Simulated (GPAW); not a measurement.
This GPAW 26.7.0 run on KNbO3 needs a look.

File run.py:

```python
from ase.calculators.mixing import SumCalculator
from ase.filters import FrechetCellFilter
from ase.io import read, write
from ase.optimize import BFGS
from ase.units import GPa
from dftd3.ase import DFTD3
from gpaw import GPAW, PW

atoms = read('POSCAR')
atoms.set_initial_magnetic_moments([0.54, 0.0, 0.0, 0.0, 0.0])

calc = GPAW(mode=PW(800),
            xc='MGGA_X_RSCAN+MGGA_C_RSCAN',
            kpts={'size': (4, 4, 4), 'gamma': True},
            occupations={'name': 'mp', 'width': 0.05},
            setups={'Nb': ':d,3.5'},
            nbands=36,
            convergence={'density': 1e-05, 'forces': 0.0001},
            maxiter=50,
            txt='gpaw.txt')
atoms.calc = SumCalculator([calc, DFTD3(damping='d3bj', params_tweaks=dict(method='rscan', atm=True))])
opt = BFGS(FrechetCellFilter(atoms, scalar_pressure=1 * GPa), trajectory='relax.traj', logfile='-')
done = opt.run(fmax=0.02, steps=30)
calc.write('gs.gpw')
write('result.traj', atoms)
print('Converged:', done)
print('Cell:', atoms.cell.cellpar().round(4))
print('Volume:', round(atoms.get_volume(), 4))
print(atoms.get_scaled_positions().round(5))
```

The input POSCAR:

```
KNbO3
1.0
    4.0761810000     -0.0114530000      0.0262790000
   -0.0114530000      3.9434310000      0.0126170000
    0.0262790000      0.0126170000      4.0695760000
Nb K O
1 1 3
Direct
    0.5000000000      0.5000000000      0.5000000000
    0.0000000000      0.0000000000      0.0000000000
    0.5000000000      0.5000000000      0.0000000000
    0.5000000000      0.0000000000      0.5000000000
    0.0000000000      0.5000000000      0.5000000000
```

Potentials or basis: GPAW PAW data sets (gpaw-data 1.2.1), pw.

The run is started by

```bash
$ OMP_NUM_THREADS=1 python run.py
```

gpaw.txt:

```text
__  _  _
 | _ |_)|_||  |
 |__||  | ||/\| - 26.7.0

Input parameters:
  mode=PW(ecut=800.0),
  convergence={'density': 1e-05, 'forces': 0.0001},
  kpts=MonkhorstPack(size=(4, 4, 4), gamma=True),
  maxiter=50,
  nbands=36,
  occupations=Occupations(name='mp', width=0.05),
  setups={'Nb': ':d,3.5'},
  xc=XC(name='MGGA_X_RSCAN+MGGA_C_RSCAN')
```

On the terminal:

```text
Traceback (most recent call last):
[... 22 lines left out ...]
  File "occupations.py", line 842, in create_occ_calc
ValueError: Unknown occupation number object name: mp
```

Diagnose the run.

The input was rejected before any iteration. The input holds a flaw that was put in on purpose: smearing name that the code doesn't know (occupations = name mp, width 0.05).

Time and hardware: the GPAW run behind this (5 atoms in its input) lasted 0.96 s of wall time on one thread of Arm Neoverse V1. The host was shared with other jobs.
